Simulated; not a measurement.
## TiAgSe2: energy above lowest point against volume scale

All results are calculated. Free energy against uniform scaling of the volume at fixed shape and fractions; periodic cell, basis, potentials, k mesh and filling as listed.

The cell before it is scaled or strained (space group R3m, No. 160):
```
TiAgSe2
1.0
      1.8459     1.0657     7.3748
     -1.8459     1.0657     7.3748
      0.0000    -2.1314     7.3748
Ti Ag Se
1 1 2
Direct
  0.00036 0.00036 0.00036
  0.15112 0.15112 0.15112
  0.26640 0.26640 0.26640
  0.73683 0.73683 0.73683
```

Settings of every row: functional PBEsol; dispersion none; potentials PAW; wave cutoff 500 eV; density cutoff 2000 eV; k mesh 7x7x7; k shift 0x0x0; occupations methfessel paxton; smearing width 0.1 eV; spin none.

Limits: coarse k mesh, up to 40 meV an atom off; minimum outside the range; odd electron count without spin; the cell comes from a prototype or a list of computed structures and needn't be the stable phase.

| row | volume scale | V (Å³/atom) | energy above lowest point (meV/atom) |
| --- | --- | --- | --- |
| 1 | 0.94 | 20.456 | 0 |
| 2 | 0.96 | 20.891 | 3.5 |
| 3 | 0.98 | 21.326 | ? |
| 4 | 1 | 21.761 | 23.1 |
| 5 | 1.02 | 22.197 | 38.3 |
| 6 | 1.04 | 22.632 | 56.4 |
| 7 | 1.06 | 23.067 | 77.3 |

Question: what energy above lowest point should row 3 give?

Worked fit of energy above lowest point. Take u = (V_r/V)^(2/3) − 1 with V_r = 21.979 Å³ an atom, which is twice the finite (Eulerian) strain; such expansions in the strain, on which the Birch-Murnaghan equation of state is built, carry the rest volume and the bulk modulus. The shown rows have u = 0.04904, 0.03443, 0.00667, -0.00656, -0.01933, -0.0317. Least squares give energy above lowest point = 30.28 − 1148.5 × u + 10656 × u² + 3445 × u³ meV/atom; a parabola predicts inner rows, each left out in turn, worse (root mean square 0.082 against 0.05 meV/atom). All shown rows lie on it to the printed digit. The withheld row has u = 0.02031, so the fit gives 30.28 − 1148.5 × (0.02031) + 10656 × (0.02031)² + 3445 × (0.02031)³ = 11.4 meV/atom.

The calculation gave 11.4 meV/atom. The fit meets it to the printed digit.

Cost: 7 timed runs behind this (inputs of 4 atoms) took 15 to 16 s of wall time each (median 15 s), on one thread of Arm Neoverse V1. The hosts were shared, so the times are rough. The program was a development build.
